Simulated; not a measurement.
# Ga2AsP under changes of volume

One of the cells (21.461 Å³/atom); the others are scaled copies at fixed shape and fractional positions:

```xyz
4
Lattice="1.9651 1.1346 6.4173 -1.9651 1.1346 6.4173 0.0000 -2.2691 6.4173" Properties=species:S:1:pos:R:3 pbc="T T T"
As    0.0000    0.0000   16.8466
Ga    0.0000    0.0000    9.5779
Ga    0.0000    0.0000    0.0471
P     0.0000    0.0000    7.2190
```

The cell comes from a database or a generator and needn't be the stable form of this composition.

| Property | Result |
| --- | --- |
| Program | unnamed code |
| Functional | PBE |
| Potentials or basis | all-electron LAPW, scalar-relativistic |
| Cutoff | 324 eV (chosen from the basis error) |
| Basis error allowed | 0.001 eV/atom |
| k mesh | 8 × 8 × 8 |
| Occupations | fermi-dirac, width 0.05 eV |
| Spin | no spin polarisation |

```tsv
volume (Å³/atom)	energy over the lowest point (meV/atom)	pressure (GPa)	gap on the mesh (eV)	largest force (eV/Å)
20.174	49.08	8.3	1.31	0.089
20.603	29.60	6.2	1.25	0.070
21.032	15.48	4.3	1.13	0.053
21.461	?	?	?	?
21.890	1.15	1.1	0.86	0.032
22.320	0.00	-0.2	0.72	0.027
22.749	2.32	-1.5	0.58	0.023
```

**Question.** What does the run at 21.461 Å³/atom give?

**Answer.** Energy over the lowest point 6.16 meV/atom; pressure 2.6 GPa; gap on the mesh 1.00 eV; largest force 0.037 eV/Å.

Worked out: A Birch-Murnaghan fit of order 3 (a polynomial in V^(-2/3)) to the other rows has its minimum at 22.24 Å³/atom with B0 = V·E''(V) = 68 GPa and B' = 4.6 at fixed shape and positions, which overstates the stiffness. It gives 6.16 meV/atom at 21.461 Å³/atom, against the run's 6.16, and -dE/dV = 2.6 GPa, against 2.6. A parabola through the other rows of the gap, of slope -6.33 eV per unit of ln V there, gives 1.01 eV, against the run's 1.00.

Energies are extrapolated to zero smearing.

A mesh can miss the band edges. Spin-orbit coupling on As, Ga is left out.

Run times: 7 timed runs behind this (PBE single point; inputs of 4 atoms) took 78 to 95 s of wall time each (median 85 s), on 2 threads of Intel Xeon Platinum 8259CL (Skylake/Cascade Lake). Launch command: `dft run input.yaml --threads 2 --pin off --max-ram 6144MiB --backend cpu --events-out ev --progress --plain --runs-dir out`. The hosts were shared, so the times are rough. The program was a development build.
